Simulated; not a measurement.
A 3-atom cell of CdBr2 started from a crystallographic database, relaxed with r2SCAN+rVV10. Space group R-3m (No. 166), trigonal; a = 3.981 Å, c = 18.848 Å in the conventional setting, 28.75 Å³ an atom. Cd is surrounded by 6 Br at 2.78 Å; Br is surrounded by 3 Cd at 2.78 Å.

```cif
data_structure
_symmetry_space_group_name_H-M 'P 1'
_symmetry_Int_Tables_number 1
_cell_length_a 6.6900
_cell_length_b 6.6900
_cell_length_c 6.6900
_cell_angle_alpha 34.620
_cell_angle_beta 34.620
_cell_angle_gamma 34.620
_cell_volume 86.24
loop_
_atom_site_label
_atom_site_type_symbol
_atom_site_fract_x
_atom_site_fract_y
_atom_site_fract_z
_atom_site_occupancy
Cd1 Cd 0.00000 0.00000 0.00000 1
Br1 Br 0.25025 0.25025 0.25025 1
Br2 Br 0.74975 0.74975 0.74975 1
```

The questions ask for values computed with an electronic-structure code on this geometry. No magnetic order and no zero-point or thermal motion.

Given (8×8×8 mesh): With LDA the valence top lies at Γ–S₀ (0.51 of the way from Γ) and the conduction bottom at Γ, 2.49 eV higher; the smallest vertical gap, at Γ, is 2.67 eV.

Question: How does the gap change from LDA to PBE (8×8×8)?

Answer: PBE gives an indirect gap of 2.81 eV, from Γ–S₀ (0.50 of the way from Γ) to Γ; the least direct gap is 2.99 eV at Γ. The gap differs by +0.32 eV from LDA's.

Question: What does PBE+SOC give for the gap (8×8×8 mesh)?

Answer: PBE+SOC gives an indirect gap of 2.71 eV, from T to Γ; the least direct gap is 2.84 eV at Γ. Spin-orbit coupling itself accounts for -0.10 eV. The gap differs by +0.22 eV from LDA's.

Question: What does r2SCAN give for the gap (8×8×8 mesh)?

Answer: The r2SCAN gap is indirect, 3.44 eV (Γ–S₀ (0.51 of the way from Γ) to Γ), below the direct gap of 3.63 eV at Γ. The gap differs by +0.95 eV from LDA's.

Question: Estimate the gap with HSE06+SOC on 4×4×4.

Answer: HSE06+SOC gives an indirect gap of 3.89 eV, from T to Γ; the least direct gap is 4.03 eV at Γ. The gap differs by +1.40 eV from LDA's.

Question: What does G0W0@PBE with 638 empty bands, a screening cutoff of 220 eV and a 4×4×4 mesh give?

Answer: 4.42 eV (the shift on the mesh added to PBE's least gap). G0W0 moves the gap on the mesh from 2.85 eV (PBE) to 4.46 eV (T to Γ). Renormalisation factors Z lie between 0.76 and 0.82. The G0W0 figures hold for the stated bands, cutoff and mesh and aren't extrapolated.

Question: Roughly how does the cost of the HSE06 run (6×6×6) compare with r2SCAN's (8×8×8)?

Answer: About 30 times as much (4 core-minutes against 8 core-seconds, on 2 threads of Intel(R) Xeon(R) 6975P-C (Granite Rapids) (shared host)).

Question: What are ε∞ and the Born charges with r2SCAN?

Answer: ε∞: 4.04 along x and y, 3.43 along z. Born charges, averaged over directions: Cd +2.35, Br -1.18 e.

Question: What fraction of exact exchange does the dielectric-dependent hybrid take (1/ε∞ of PBE, averaged over directions)?

Answer: 0.241.

Only the levels marked +SOC include spin-orbit coupling.

Where an edge lies off the special points, it is a point of the mesh or the k point where a search put PBE's edge or least direct gap, reused for the other functionals, whose own edges may lie a little apart; PBE's own value is read along its path and can be a few hundredths of an eV high.

The meshes of the hybrids are coarse, so their gaps aren't converged to the digits shown.

With a shallow d shell on the cation, G0W0 converges slowly in bands and cutoff, so these values are in doubt.
